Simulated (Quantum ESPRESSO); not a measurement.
Runs of Quantum ESPRESSO 7.5 on CaSi2. The structure is trigonal, space group R-3m (No. 166). Conventional cell: a = 3.838 Å, b = 3.838 Å, c = 15.836 Å, α = 90.00°, β = 90.00°, γ = 120.00°. Ca (site symmetry -3m) is surrounded by 8 Si at 3.10 to 3.12 Å. Around Si (site symmetry 3m) lie 3 Si at 2.41 Å. The cell is a database's computed one.

```csv
task,level,potentials or basis,cell,k mesh,cutoff (eV),smearing,form of the LDA correlation,k mesh for the Wannier functions,projections,iterations,mesh quality,gap on the mesh (eV),pressure (GPa),largest force (eV/Å)
phonons,PBEsol,PseudoDojo 0.4.1 SR PBEsol standard,relaxed,7 × 7 × 7,925,cold 0.272 eV,-,-,-,-,not flagged,none,0.0,-
phonons,LDA,JTH 2.0 LDA,relaxed,8 × 8 × 8,490,cold 0.2 eV,PW92,-,-,-,not flagged,none,-0.1,-
Wannier functions,PBEsol,GBRV 1.5 PBEsol,as given,6 × 6 × 6,612,fermi-dirac 0.05 eV,-,5 × 5 × 5,"Ca spd, Si sp",-,coarse,none,-1.6,(a)
energy-loss spectrum,PBE,PseudoDojo 0.4 SR PBE stringent,as given,4 × 4 × 4,925,cold 0.272 eV,-,-,-,400,coarse,none,0.6,0.10
```

Alike in all rows: no spin polarisation.

**Question.** Estimate the missing entries.

**Answer.** (a) 0.01.

Caveats: some runs use coarse meshes; the cutoff is low for these files, which shifts pressure and relaxed volume (some runs); the Wannier minimisation didn't converge (some runs); the wave vector is under the mesh spacing, so the intraband response is poorly sampled (some runs).

A gap of «none» marks a metal or a gap under the smearing width.

Cost: 4 timed runs behind this took 11 to 34 min of wall time each, on one thread of various Arm Neoverse and Intel Xeon processors. Among them: PBEsol phonon run, 33 min; LDA phonon run, 34 min. Each time covers all that its run computed. The hosts were shared with other jobs.
